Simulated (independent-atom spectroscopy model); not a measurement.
Simulated without chemical shifts from Dirac-Slater cross sections, dipole angular factors and TPP-2M paths; analyser transmission is flat. The TPP-2M gap parameter is set to 0, which shortens the paths if the solid is an insulator. At this photon energy non-dipole terms are ignored and TPP-2M is extrapolated. Listed are full shells bound by more than 14 eV, with kinetic energy above 150 eV and area above 1 % of the strongest (a doublet is listed only if both partners pass the cuts on binding and kinetic energy, and then whole if its stronger partner passes 1 %); Auger lines and the 2s levels of N, O and F are left out, and shallow levels are bands in real solids. Conditions: photon energy 2984.3 eV, 90° between source and analyser; density 9.269 g/cm³.

Q: Which composition gives this spectrum?

| binding energy (eV) | relative intensity |
| --- | --- |
| 21.3 | 4.9 |
| 23.8 | 9.7 |
| 26.9 | 7.2 |
| 37.4 | 1.9 |
| 92.6 | 10.3 |
| 119.0 | 4.8 |
| 129.0 | 33.8 |
| 157.0 | 29.4 |
| 159.3 | 4.4 |
| 162.3 | 23.6 |
| 247.4 | 22.1 |
| 265.6 | 11.3 |
| 347.2 | 10.0 |
| 440.1 | 67.8 |
| 464.0 | 48.3 |
| 678.8 | 42.9 |
| 805.2 | 17.7 |
| 939.0 | 14.1 |
| 1083.4 | 90.0 |
| 1110.9 | 63.6 |
| 1419.8 | 64.2 |
| 1541.0 | 29.8 |
| 1723.0 | 20.8 |
| 2580.0 | 100.0 |
| 2688.0 | 55.7 |

In this model the signal per atom, relative to the largest, is 0.900 for the peak at 1083.4, 1.00 for the peak at 2580.0.

A. SmBi
B. SmBi₃
C. Sm₂Bi
D. Sm₅Bi₃

A: A. Assignments: 21.3 Sm 5p, 23.8 Bi 5d5/2, 26.9 Bi 5d3/2, 37.4 Sm 5s, 92.6 Bi 5p3/2, 119.0 Bi 5p1/2, 129.0 Sm 4d, 157.0 Bi 4f7/2, 159.3 Bi 5s, 162.3 Bi 4f5/2, 247.4 Sm 4p3/2, 265.6 Sm 4p1/2, 347.2 Sm 4s, 440.1 Bi 4d5/2, 464.0 Bi 4d3/2, 678.8 Bi 4p3/2, 805.2 Bi 4p1/2, 939.0 Bi 4s, 1083.4 Sm 3d5/2, 1110.9 Sm 3d3/2, 1419.8 Sm 3p3/2, 1541.0 Sm 3p1/2, 1723.0 Sm 3s, 2580.0 Bi 3d5/2, 2688.0 Bi 3d3/2. Intensity over signal per atom gives Sm 90.0/0.900 ≈ 100, Bi 100.0/1.00 ≈ 100, in the ratio 1 : 1.
